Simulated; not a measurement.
## Relaxing Ca2Sn

The calculation used DFT PBE, scalar-relativistic, plane waves, PAW.

The start is a database structure of Ca2Sn, space group Pnma (No. 62).

Input of the last, converged step (default PAW datasets):

```yaml
crystal:
  lattice:
    - [7.94400692, 0.0, 0.0]
    - [0.0, 5.0667945, 0.0]
    - [0.0, 0.0, 9.56025906]
  atoms:
    - { symbol: Ca, position: [0.84346834, 0.75, 0.42963946] }
    - { symbol: Ca, position: [0.15653166, 0.25, 0.57036054] }
    - { symbol: Ca, position: [0.34346834, 0.75, 0.07036054] }
    - { symbol: Ca, position: [0.65653166, 0.25, 0.92963946] }
    - { symbol: Ca, position: [0.97732207, 0.75, 0.81714656] }
    - { symbol: Ca, position: [0.02267793, 0.25, 0.18285344] }
    - { symbol: Ca, position: [0.47732207, 0.75, 0.68285344] }
    - { symbol: Ca, position: [0.52267793, 0.25, 0.31714656] }
    - { symbol: Sn, position: [0.2495336, 0.75, 0.390707] }
    - { symbol: Sn, position: [0.7504664, 0.25, 0.609293] }
    - { symbol: Sn, position: [0.7495336, 0.75, 0.109293] }
    - { symbol: Sn, position: [0.2504664, 0.25, 0.890707] }
basis:
  ecutwfc: 420
kpoints:
  mp_grid: { grid: [6, 8, 4] }
hamiltonian:
  xc: pbe
scf:
  occupations: { method: gaussian, width: 0.01 }
output:
  forces: true
  stress: true
  eigenvalues: true
  write_density: true
  write_potential: true
  elf: true
  volumetric_format: npy
relax:
  adjacent_minimum: "off"
  f_tol: 0.01
  max_steps: 80
  cell: { stress_tol: 0.05 }
```

Launched as:

```bash
dft run input.yaml --threads 1 --pin off --max-ram 2560MiB --backend cpu --events-out ev --progress --plain --runs-dir out
```

The run took 16 min on 1 thread of Arm Neoverse V1, with other jobs on the host, peak memory 1.4 GiB.

The program printed at the end:

```
SCF converged after 5 iterations
Free energy (F): -38639.585657 eV
Harris-Foulkes:  -38639.585657 eV  (|F-HF|=7.28e-12)
Internal energy: -38639.585657 eV  (E = F + TS)
E sigma→0 (E₀):  -38639.585657 eV
Fermi energy:    7.495336 eV
--- Per-component energies (eV) ---
  E_band       = -1648.310759
  E_kinetic    = 2970.095903
  E_local      = -10368.724167  (includes V_loc(G=0)·N_el)
  E_nonlocal   = 380.229488
  E_hartree    = 4535.096489
  E_xc         = -2625.300205
  E_vxc        = -1750.920513  (∫ρ·V_xc dr)
  E_paw        = -23418.599698  (= ΣΔE_a)
  E_vpaw       = -1949.184477  (= ΣTr[D̂ρ^β])
  E_aug_tail   = -0.000051  (compensation charges beyond the density's cutoff)
  E_ewald      = -10112.383415
  E_smearing   =  0.000000  (= −TS)
  E_closure    = 0.000000  (closes the sum)
  Σ components = -38639.585657   (vs F -38639.585657, Δ=0.00e0)
--- Forces (eV/Å), atoms counted from 1 ---
  atom   1  Ca     0.00141989     0.00000000    -0.00152481
  atom   2  Ca    -0.00141989     0.00000000     0.00152481
  atom   3  Ca     0.00141989     0.00000000     0.00152481
  atom   4  Ca    -0.00141989     0.00000000    -0.00152481
  atom   5  Ca    -0.00170069     0.00000000    -0.00089729
  atom   6  Ca     0.00170069     0.00000000     0.00089729
  atom   7  Ca    -0.00170069     0.00000000     0.00089729
  atom   8  Ca     0.00170069     0.00000000    -0.00089729
  atom   9  Sn    -0.00126131     0.00000000     0.00424796
  atom  10  Sn     0.00126131     0.00000000    -0.00424796
  atom  11  Sn    -0.00126131     0.00000000    -0.00424796
  atom  12  Sn     0.00126131     0.00000000     0.00424796
  max |Σ_I F_I| component: 8.67e-19 eV/Å
--- Stress (GPa, compression-positive) ---
        0.000222       0.000000       0.000000
        0.000000      -0.005592       0.000000
        0.000000       0.000000      -0.002065
  P = ⅓ Tr σ = -0.0025 GPa (-0.025 kbar)
--- Relaxed structure (5 steps of the walk, 5 accepted, 1 SCFs on fresh bases) ---
  F+E_penalty+E_count = -38639.58565716 eV   max|allowed force component| = 4.248e-3 eV/Å   (the final SCF, on the basis selected at the relaxed cell)
  cell:  # Å, volume = 385.1276 Å³
    - [7.853914, 0.0, 0.0]
    - [0.0, 5.105573, 0.0]
    - [0.0, 0.0, 9.604483]
  atoms:
    - { symbol: Ca, position: [0.839118, 0.750000, 0.429739] }
    - { symbol: Ca, position: [0.160882, 0.250000, 0.570261] }
    - { symbol: Ca, position: [0.339118, 0.750000, 0.070261] }
    - { symbol: Ca, position: [0.660882, 0.250000, 0.929739] }
    - { symbol: Ca, position: [0.978035, 0.750000, 0.812704] }
    - { symbol: Ca, position: [0.021965, 0.250000, 0.187296] }
    - { symbol: Ca, position: [0.478035, 0.750000, 0.687296] }
    - { symbol: Ca, position: [0.521965, 0.250000, 0.312704] }
    - { symbol: Sn, position: [0.252258, 0.750000, 0.391583] }
    - { symbol: Sn, position: [0.747742, 0.250000, 0.608417] }
    - { symbol: Sn, position: [0.752258, 0.750000, 0.108417] }
    - { symbol: Sn, position: [0.247742, 0.250000, 0.891583] }
```

Total energies depend on the potentials used, so only differences within one code and one set of settings carry meaning.

The result has space group Pnma (No. 62). Ca on Wyckoff site c (4 atoms of the primitive cell) is coordinated by 4 Sn at 3.16–3.27 Å and 8 Ca at 3.74–3.84 Å; Ca on Wyckoff site c (4 atoms of the primitive cell) has 3 Sn at 3.35–3.40 Å, 2 Sn at 3.69 Å and 6 Ca at 3.74–3.84 Å (next Ca at 4.11 Å); around Sn lie 7 Ca at 3.16–3.40 Å and 2 Ca at 3.69 Å.

Against the elements it lies at -0.654 eV/atom. Energies over the elements count from the elements' standard structures at the same level, with no empirical corrections.

Symmetry constrained the relaxation, so the result can be a saddle point.